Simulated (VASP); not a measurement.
Runs of VASP 6.6.1 on SiO2. Symmetry: R32, No. 155, trigonal system. Conventional cell: a = 7.949 Å, b = 7.949 Å, c = 7.856 Å, α = 90.00°, β = 90.00°, γ = 120.00°. Si (site symmetry 2) is surrounded by 4 O at 1.61 to 1.62 Å. O (site symmetry 2) has 2 Si at 1.61 Å as nearest neighbours. O (site symmetry 2) has 2 Si at 1.62 Å as nearest neighbours. The cell comes from a database or a generator and needn't be the stable form of this composition.

```tsv
task	level	potentials or basis	cell	cutoff (eV)	gap on the mesh (eV)	pressure (GPa)	V0 of scaled cells (Å³/atom)	relaxed volume (Å³/atom)	B0 (GPa)	largest force (eV/Å)
equation of state	r2SCAN	VASP PAW PBE potentials, release 64 (Si, O)	R32, 15.92 Å³/atom	520	-	-	15.96	-	156	-
relaxation of cell and atoms	r2SCAN	VASP PAW PBE potentials, release 64 (Si, O)	relaxed	600	6.37	0.0	-	(c)	-	0.01
relaxation of cell and atoms	LDA	VASP PAW LDA potentials, release 64 (Si, O)	relaxed	600	(b)	0.0	-	15.75	-	0.01
equation of state	LDA	VASP PAW LDA potentials, release 64 (Si, O)	R32, 15.75 Å³/atom	520	-	-	15.80	-	(a)	-
```

Alike in all rows: no spin polarisation; k mesh 4 × 4 × 4; smearing gaussian 0.02 eV.

**Question.** Estimate the missing entries.

**Answer.** (a) 155; (b) 5.59; (c) 15.92.

Caveats: the cell was scaled at fixed shape and fractional positions, which overstates the stiffness of a crystal with free parameters, most of all of layers and chains (some runs); the PAW data sets were made with another functional, which shifts forces and pressure a little (some runs).

Wall-clock times with 9 atoms in the input: LDA equation of state, 98 s; LDA cell relaxation, 2.1 min; r2SCAN cell relaxation, 3.8 min; r2SCAN equation of state, 6.5 min. They ran on 4 MPI ranks of Intel Xeon Platinum 8259CL (Skylake/Cascade Lake) or Intel Xeon Platinum 8488C (Sapphire Rapids). Launch command: `mpirun -np 4 vasp_std > vasp.out`. Each time covers all that its run computed. The hosts were shared, so the times are rough.
